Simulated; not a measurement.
NbBr₃O — coordination and ⁸¹Br quadrupole coupling

Cell: a computed structure from the Materials Project (it need not be an observed phase), taken as it stands.

```
CELL_PARAMETERS angstrom
11.87544 0.00000 0.00000
0.00000 11.87544 0.00000
0.00000 0.00000 3.93837
ATOMIC_POSITIONS crystal
Nb 0.12396 0.37604 0.20217
Nb 0.87604 0.62396 0.20217
Nb 0.37604 0.87604 0.79783
Nb 0.62396 0.12396 0.79783
Br 0.60340 0.89660 0.73947
Br 0.89660 0.39660 0.26053
Br 0.39660 0.10340 0.73947
Br 0.82850 0.10292 0.74712
Br 0.10340 0.60340 0.26053
Br 0.89708 0.82850 0.25288
Br 0.17150 0.89708 0.74712
Br 0.39708 0.67150 0.74712
Br 0.67150 0.60292 0.25288
Br 0.10292 0.17150 0.25288
Br 0.32850 0.39708 0.25288
Br 0.60292 0.32850 0.74712
O 0.88547 0.61453 0.74422
O 0.61453 0.11453 0.25578
O 0.11453 0.38547 0.74422
O 0.38547 0.88547 0.25578
```

Atoms are numbered from 1 in the order listed; like atoms form one site, named after its first atom.

Level of theory: DFT, PBE, plane waves and PAW, scalar-relativistic, 420 eV cutoff, Γ-centred 2×2×6 k-points, Fermi–Dirac smearing 0.02 eV.

Q(⁸¹Br) = 257.9 mb.

Q: Order the Br environments from the weakest to the strongest quadrupole coupling.
A. Br8: 1 Nb at 2.45 Å
B. Br5: 2 Nb at 2.72 Å, angle 100°

A: A (104 MHz, η = 0.92), B (162 MHz, η = 0.29).

At Br5 V_zz stands upright on the plane of its two bonds (within 4°). Like point charges on the first shell alone (each adding as 1/d³) would put Br8 above Br5: the covalent part of each bond and the atoms beyond the first shell count as well.

The largest force is 0.4 eV/Å, so the atoms aren't at the calculated equilibrium and relaxing them would move these values. Without spin–orbit coupling (the program notes it for Nb) the gradients can shift by some per cent, and by up to a factor of two, as the program warns.

The run behind this (20 atoms in its input) needed 78 s of wall time on one thread of Arm Neoverse V2. Command: `dft run input.yaml --threads 1 --pin off --max-ram 2560MiB --backend cpu --events-out ev --progress --plain --runs-dir out`. The host was shared with other jobs. The program was a development build.
